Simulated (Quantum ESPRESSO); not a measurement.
Runs of Quantum ESPRESSO 7.5 on Fe. It takes space group Im-3m (No. 229, cubic). The conventional cell has a = 2.886 Å, b = 2.886 Å, c = 2.886 Å, α = 90.00°, β = 90.00°, γ = 90.00°. Around Fe (site symmetry m-3m) lie 8 Fe at 2.50 Å. 

| task | level | potentials or basis | U | cell | k mesh | cutoff (eV) | smearing | SCF threshold | form of the LDA correlation | k mesh for the Wannier functions | q mesh | start of the occupations | gap on the mesh (eV) | pressure (GPa) | moment (μB) |
| --- | --- | --- | --- | --- | --- | --- | --- | --- | --- | --- | --- | --- | --- | --- | --- |
| phonons | PBE | PseudoDojo 0.4.1 SR PBE standard | - | relaxed | 9 × 9 × 9 | 1225 | cold 0.2 eV | 2e-10 Ry | - | - | - | - | none | -0.1 | 2.25 |
| band structure | LDA | SG15 PBE 1.2 | - | as given | 13 × 13 × 13 | 952 | fermi-dirac 0.05 eV | 2e-10 Ry | PZ81 | - | - | - | none | -29.1 | 2.19 |
| Wannier functions | PBE | JTH 2.0 PBE | - | as given | 10 × 10 × 10 | 490 | fermi-dirac 0.05 eV | 2e-10 Ry | - | 8 × 8 × 8 | - | - | none | - | 2.17 |
| phonons | PBEsol | GBRV 1.5 PBEsol | - | relaxed | 11 × 11 × 11 | 762 | cold 0.2 eV | 2e-10 Ry | - | - | - | - | none | 0.1 | 2.22 |
| phonon dispersion | PBEsol | GBRV 1.5 PBEsol | - | relaxed | 10 × 10 × 10 | 762 | cold 0.2 eV | 2e-10 Ry | - | - | 2 × 2 × 2 | - | none | 0.1 | (b) |
| phonons | LDA | JTH 2.0 LDA | - | relaxed | 13 × 13 × 13 | 490 | cold 0.136 eV | 2e-10 Ry | PW92 | - | - | - | none | - | 1.98 |
| Hubbard U by linear response | PBE+U | JTH 2.0 PBE | Fe d U = 0.0001 eV | as given | 10 × 10 × 10 | 490 | cold 0.2 eV | 2e-10 Ry | - | - | 2 × 2 × 2 | default | none | - | 2.14 |
| phonon dispersion | LDA | GBRV 1.5 LDA | - | relaxed | 10 × 10 × 10 | 762 | cold 0.2 eV | 2e-10 Ry | PZ81 | - | 2 × 2 × 2 | - | none | 0.1 | (a) |
| phonons | AM05 | GBRV 1.5 PBE | - | relaxed | 9 × 9 × 9 | 762 | cold 0.2 eV | 2e-10 Ry | - | - | - | - | none | 0.1 | 2.07 |
| phonons | PBEsol | GBRV 1.5 PBEsol | - | relaxed | 9 × 9 × 9 | 762 | cold 0.2 eV | 2e-10 Ry | - | - | - | - | none | 0.1 | 2.07 |
| phonons | PBE | GBRV 1.5 PBE | - | relaxed | 9 × 9 × 9 | 762 | cold 0.2 eV | 2e-10 Ry | - | - | - | - | none | 0.0 | 2.14 |

Alike in all rows: spin collinear, ferromagnetic start.

Q: Estimate the missing entries.

A: (a) 2.09; (b) 2.11.

Caveats: the mesh is thin for the phonons of a metal (some runs); the q point doesn't lie on the k mesh, which can shift a metal's frequencies strongly unless the mesh is converged (some runs); the cutoff lies well under what these potentials need, so the values aren't converged (some runs); the cutoff is low for these files, which shifts pressure and relaxed volume (some runs); some modes are imaginary (some runs); the potentials were made for another functional, which shifts forces and pressure (some runs); the pressure on the cell as given is tens of GPa (some runs).

A k mesh can miss the band edges.

A gap of «none» marks a metal or a gap under the smearing width.

Not every run made on this cell is shown here.

Cost: 11 timed runs behind this took 53 s to 8.3 min of wall time each (median 3.3 min), on 1 to 4 threads or MPI ranks of various Arm Neoverse and Intel Xeon processors. Of these: LDA band structure, 53 s on one thread; AM05 phonon run, 87 s on 4 MPI ranks; PBEsol phonon run (2 runs), 85 s to 3.9 min each on 4 MPI ranks; LDA phonon run, 4 min on one thread; PBE phonon run (2 runs), 89 s to 8.3 min each on 1 to 4 threads or MPI ranks. Each time covers all that its run computed. The hosts were shared with other jobs, which can slow a run.
